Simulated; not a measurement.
Clean, relaxed (100) slab of Al (Fm-3m (No. 225)), 4 planes, outer planes Al (top) and Al (bottom):

```yaml
crystal:
  lattice:
    - [5.63242, 0.00000, 0.00000]
    - [0.00000, 5.63242, 0.00000]
    - [0.00000, 0.00000, 21.97409]
  atoms:
    - { symbol: Al, position: [0.25000, 0.25000, 0.36407] }
    - { symbol: Al, position: [0.25000, 0.75000, 0.36407] }
    - { symbol: Al, position: [0.75000, 0.25000, 0.36407] }
    - { symbol: Al, position: [0.75000, 0.75000, 0.36407] }
    - { symbol: Al, position: [0.50000, 0.50000, 0.45469] }
    - { symbol: Al, position: [0.50000, 0.00000, 0.45469] }
    - { symbol: Al, position: [0.00000, 0.50000, 0.45469] }
    - { symbol: Al, position: [0.00000, 0.00000, 0.45469] }
    - { symbol: Al, position: [0.75000, 0.75000, 0.54231] }
    - { symbol: Al, position: [0.75000, 0.25000, 0.54231] }
    - { symbol: Al, position: [0.25000, 0.75000, 0.54231] }
    - { symbol: Al, position: [0.25000, 0.25000, 0.54231] }
    - { symbol: Al, position: [0.00000, 0.00000, 0.63601] }
    - { symbol: Al, position: [0.00000, 0.50000, 0.63601] }
    - { symbol: Al, position: [0.50000, 0.00000, 0.63601] }
    - { symbol: Al, position: [0.50000, 0.50000, 0.63601] }
```

All numbers below come from DFT PBE+D3(BJ), scalar-relativistic, plane waves, PAW. Plane waves to 420 eV, a k mesh through Γ of 4×4×1 on the computed 16-atom cell and Gaussian smearing (0.10 eV); no spin polarisation. The cell repeats along c with a dipole correction in the vacuum.

Molecules are relaxed on the top face of this slab, one a cell, from one to three starts each, in surface cells of the areas given, and the lowest end is kept. E_ads counts from the clean slab and the free molecule (negative is bound; no zero-point or thermal terms).

| molecule | E_ads (eV) | end | shortest contact (Å) | cell (Å²) |
| --- | --- | --- | --- | --- |
| BH3 | -1.49 | whole | H–Al 2.07 | 32 |
| CS2 | -0.55 | whole | S–Al 2.65 | 32 |
| thiophene | -0.45 | whole | C–Al 3.40 | 71 |
| CHCl3 | -0.42 | whole | H–Al 2.85 | 32 |
| CCl4 | -0.42 | whole | Cl–Al 3.34 | 32 |
| N2 | -0.09 | whole | N–Al 3.99 | 32 |

Question: What do you expect for BCl3, with a cell of 32 Å²?

Answer: E_ads = -0.34 eV; it stays whole, with the shortest contact Cl–Al 3.92 Å.

Wall-clock times, where recorded: PBE+D3(BJ) cell relaxation, 2.6 s on 2 threads; PBE+D3(BJ) single point (21 runs, 2 to 45 atoms), 3.5 to 37 s each on 2 to 4 threads; PBE+D3(BJ) relaxation (23 runs, 16 to 45 atoms), 14 s to 21 min each on 2 to 4 threads. They ran on various Arm Neoverse and Intel Xeon processors. Launch command of the longest: `dft run input.yaml --threads 4 --pin off --max-ram 10240MiB --backend cpu --events-out ev --progress --plain --runs-dir out`. This isn't a like-for-like benchmark. The hosts were shared, so the times are rough. The program was a development build.
